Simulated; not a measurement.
**MgAu: changes ranked by their effect on the pressure**

```xyz
2
Lattice="3.2590 0.0000 0.0000 0.0000 3.2590 0.0000 0.0000 0.0000 3.2590" Properties=species:S:1:pos:R:3 pbc="T T T"
Mg    1.6295    1.6295    1.6295
Au    0.0000    0.0000    0.0000
```

Atom numbers follow the list: Mg1, Au2.

The cell is COD entry 9008804, as deposited and not checked against the literature; nothing was relaxed.

These are results of DFT, PBE, all-electron LAPW, scalar-relativistic, not measurements.

Numerical set-up: a Γ-centred 13×13×13 k mesh, Fermi–Dirac smearing of 0.05 eV, basis error target 0.25 meV/atom, no spin polarisation.

Spin–orbit coupling is off unless a change turns it on.

In this reference run the pressure is 3.8 GPa (positive in compression). Each change below is made alone, on the same k mesh, with fractional coordinates held unless an atom is moved; x, y and z are the Cartesian axes.

(1) One change shifts the pressure by -3.9 GPa. Which?
A. functional pbesol
B. functional lda
C. spin-orbit coupling on
D. functional r2scan
E. volume scaled by 0.975
F. no relativity

## Answers

(1) A. The others give: volume scaled by 0.975, +2.7 GPa; functional lda, -7.3 GPa; functional r2scan, -2.8 GPa; spin-orbit coupling on, -0.8 GPa; no relativity, +11.8 GPa.

Timing: 7 timed runs behind this (inputs of 2 atoms) needed 33 s to 6.5 min of wall time each (median 37 s), on one thread (processor not recorded). The program was a development build.
